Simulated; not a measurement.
Gradients around a point defect in GaAs with a Ga vacancy

Defect: a Ga vacancy, cell charge -3, 53 atoms; a supercell of GaAs (zinc blende type, F-43m) built from an entry of the Crystallography Open Database (COD), with the ions relaxed around the defect (PBE).

Space group F-43m (No. 216); a = 16.9611 Å.

| site | Wyckoff | site symmetry | x | y | z |
| --- | --- | --- | --- | --- | --- |
| Ga1 | 48h | ..m | 0.1623 | 0.9944 | 0.1623 |
| Ga4 | 16e | .3m | 0.3323 | 0.8323 | 0.1677 |
| Ga8 | 16e | .3m | 0.6660 | 0.6660 | 0.3340 |
| Ga14 | 24f | 2.mm | 0.5000 | 0.6682 | 0.5000 |
| As27 | 16e | .3m | 0.0719 | 0.9281 | 0.0719 |
| As28 | 24g | 2.mm | 0.2500 | 0.9182 | 0.2500 |
| As32 | 48h | ..m | 0.5835 | 0.7520 | 0.4165 |
| As40 | 16e | .3m | 0.4165 | 0.5835 | 0.4165 |
| As53 | 4c | -43m | 0.7500 | 0.2500 | 0.7500 |

One atom of each set is listed; the run and its k-mesh use a cell of 53 atoms with edges of 11.99, 11.99, 11.99 Å.

The vacancy sits at fractional position (0.0000, 0.0000, 0.0000).

All values are calculated (DFT, PBE, plane waves and PAW (field gradients read without the response of the frozen cores, which leaves them typically 4 to 6 % off), scalar-relativistic, 420 eV cutoff, Γ-centred 3×3×3 k-points, Fermi–Dirac smearing 0.01 eV, cell charge -3), not measured.

Conventions: |V_zz| ≥ |V_yy| ≥ |V_xx|, η = (V_xx − V_yy)/V_zz, C_Q = eQV_zz/h.

Moments used: Q(75As) = 311.0 mb; Q(69Ga) = 171.0 mb.

Task: What gradients do the nuclei at and around the defect feel?

Result: The run is not spin-polarised.

```csv
site,atoms alike,distance (Å),to the next image (Å),V_zz (10²¹ V/m²),η,C_Q (MHz)
As27,4,2.11,10.34,-5.56,0.00,-41.8
Ga1,12,3.89,8.10,-4.07,0.14,-16.8
As32,12,4.66,8.38,-1.63,0.95,-12.2
Ga14,6,5.63,8.95,0.88,0.85,3.64
As28,6,6.16,6.16,1.02,0.47,7.68
Ga8,4,6.92,6.92,0.56,0.00,2.32
Ga4,4,6.92,6.92,1.03,0.00,4.26
As53,1,7.34,7.34,0.00,–,0
```

The nearest sites are listed, then the nearest (where missing) and the farthest of each element: 8 of 9 sites, with |V_zz| up to 0.092 on the others.

In the pure host every site is cubic and has no gradient, so all of these come from the defect and its images.

The defect repeats with the cell of 53 atoms, so it feels its images. As28, Ga8, Ga4 and As53 lie about as near to a second image as to the first, so V_zz and η there (zeros too) aren't those beside a lone defect. A uniform background compensates the cell's charge. With a gap of 0.4 eV on this mesh, small gradients can still move by 0.1 × 10²¹ V/m² or more as the k-mesh gets denser. Where η is near 1 the sign of V_zz means little.

The relaxation (4 steps) took 5.6 min of wall time (19 min of CPU time) and 5.5 GiB at its peak, on 4 threads of Intel Xeon Platinum 8375C CPU @ 2.90GHz (Ice Lake) (x86_64; 16 cores open to the job, memory cap 8.0 GiB, no GPU), a shared host with a load of 0.6 a core.
